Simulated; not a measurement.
Density of states of YMn$_{2}$ (Fd-3m, a = 7.120 Å, b = 7.120 Å, c = 7.120 Å, α = 90.00°, β = 90.00°, γ = 90.00°), in states per eV and primitive cell, averaged over bins of 0.5 eV. The calculation used an electronic-structure code, DFT PBEsol, scalar-relativistic, plane waves, PAW.

Plane waves to 420 eV, a k mesh through Γ of 10×10×10 on the computed 6-atom cell and Gaussian smearing (0.10 eV); collinear spin from starting moments 0 0 0.3 0.3 0.3 0.3 μB.

The cell is relaxed at this level. The states (both spins) are summed by tetrahedra on a 15×15×15 mesh at the self-consistent density. Energies are bin centres; the table starts no lower than −8 eV and ends at 6 eV, or lower where the solved bands end.

It is a metal at this level.

```
E − E_F (eV) total Mn 3d up Mn 3d down Y 4d down Y 4d up Mn 4s down Mn 4s up
       -6.40   0.19      0.00        0.00       0.00     0.00        0.05      0.05
       -5.90   0.40      0.01        0.01       0.00     0.00        0.11      0.11
       -5.40   0.63      0.03        0.02       0.01     0.01        0.17      0.18
       -4.90   1.08      0.08        0.06       0.04     0.05        0.29      0.32
       -4.40   1.44      0.13        0.12       0.12     0.12        0.40      0.38
       -3.90   1.34      0.17        0.10       0.19     0.23        0.24      0.26
       -3.40   3.84      1.01        0.73       0.47     0.48        0.37      0.33
       -2.90   7.60      2.63        2.12       0.74     0.73        0.27      0.27
       -2.40   6.17      2.41        2.15       0.43     0.39        0.19      0.19
       -1.90  10.86      5.74        3.64       0.37     0.50        0.13      0.15
       -1.40  14.32      5.18        6.36       0.89     0.89        0.19      0.22
       -0.90  10.15      3.74        3.66       0.93     0.73        0.23      0.22
       -0.40   7.69      2.52        3.19       0.65     0.48        0.21      0.16
        0.10   9.92      5.17        3.51       0.39     0.36        0.11      0.08
        0.60   9.63      3.36        5.11       0.41     0.39        0.05      0.05
        1.10   6.15      2.11        2.20       0.48     0.58        0.05      0.07
        1.60   4.32      0.76        1.30       0.65     0.59        0.07      0.07
        2.10   4.96      1.17        1.24       0.96     1.24        0.03      0.03
        2.60   8.01      1.44        1.40       2.09     2.44        0.12      0.18
        3.10   5.74      0.79        1.28       1.49     1.08        0.30      0.32
        3.60   1.83      0.18        0.27       0.48     0.47        0.11      0.06
        4.10   1.99      0.17        0.18       0.48     0.53        0.05      0.06
        4.60   1.80      0.13        0.16       0.45     0.43        0.07      0.06
```

The columns after the total are the main Löwdin projections on the occupied valence shells of the potentials; 7 others are left out. The rest of the total lies in those, in shells that are empty in the free atom, which aren't projected, and between the atoms.

Only this magnetic start was tried.

Cost: 1 run of about 2.7 core-minutes, on Arm Neoverse V2 (shared hosts).